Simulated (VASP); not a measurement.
The system is CoIr.

```
CELL_PARAMETERS angstrom
2.67464 0.00000 0.00000
-1.33732 2.31631 0.00000
0.00000 0.00000 4.10252
ATOMIC_POSITIONS crystal
Ir 0.66667 0.33333 0.50000
Co 0.00000 0.00000 0.00000
```

The cell comes from a database or a generator and needn't be the stable form of this composition.

- Program: VASP 6.6.1
- Task: relaxation of cell and atoms
- Functional: r2SCAN
- Potentials or basis: VASP PAW PBE potentials, release 64 (Ir, Co)
- Cutoff: 600 eV
- k mesh: 11 × 11 × 7
- Occupations: methfessel-paxton, width 0.1 eV
- Spin: collinear spin, ferromagnetic start
- Starting moments: [0.6, 2.0] μB

At the start: pressure 4.8 GPa; volume 12.71 Å³/atom.

Q: Where does the relaxation end?

A: Over 6 steps the energy falls by 8.8 meV/atom and the volume is 12.92 Å³/atom (+1.7 %); space group P-6m2 (No. 187, to 0.05 Å); moment 2.52 μB per cell.

Step by step:
```
step  energy change (eV)  largest force (eV/Å)  pressure (GPa)  volume (Å³)
   1              0.0000                0.0000            4.79        25.42
   2              0.0158                0.0000           -9.69        26.83
   3             -0.0148                0.0000           -1.63        25.98
   4             -0.0158                0.0000            1.30        25.73
   5             -0.0175                0.0000           -0.08        25.84
   6             -0.0175                0.0000           -0.03        25.85
```

Final structure:
```cif
data_structure
_symmetry_space_group_name_H-M 'P 1'
_symmetry_Int_Tables_number 1
_cell_length_a 2.6686
_cell_length_b 2.6686
_cell_length_c 4.1906
_cell_angle_alpha 90.000
_cell_angle_beta 90.000
_cell_angle_gamma 120.000
_cell_volume 25.85
loop_
_atom_site_label
_atom_site_type_symbol
_atom_site_fract_x
_atom_site_fract_y
_atom_site_fract_z
_atom_site_occupancy
Ir1 Ir 0.66667 0.33333 0.50000 1
Co1 Co 0.00000 0.00000 0.00000 1
```

Caveat: the PAW data sets were made with another functional, which shifts forces and pressure a little.

Cost: the r2SCAN cell relaxation behind this (2 atoms in its input) needed 13 min of wall time on one MPI rank of Intel Xeon Platinum 8259CL (Skylake/Cascade Lake). The command was `mpirun -np 1 vasp_std > vasp.out`. The host was shared, so the time is rough.
